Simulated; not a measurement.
All numbers below come from an electronic-structure code, DFT PBE, scalar-relativistic, plane waves, PAW. All cells share a 420 eV cutoff and Γ-centred k meshes spaced at most 0.3 Å⁻¹ (0.19 for metals, 2π included).

Temperature and zero-point effects are left out. Larger cells and other orderings weren't all tried, so the list isn't exhaustive. The k mesh leaves about 4 meV/atom of noise in metals. No run is spin-polarised.

4 distinct structures were compared, and only named types are asked about.

Problem. Which is lower for GaP, the wurtzite or the zinc blende structure, and by how much?

Solution. The zinc blende structure, by 8 meV/atom. It takes 20.9 Å³/atom against 20.9.

Cost: 2 runs of about 0.37 core-minutes in all, on Intel Xeon Processor @ 2.70GHz (shared hosts).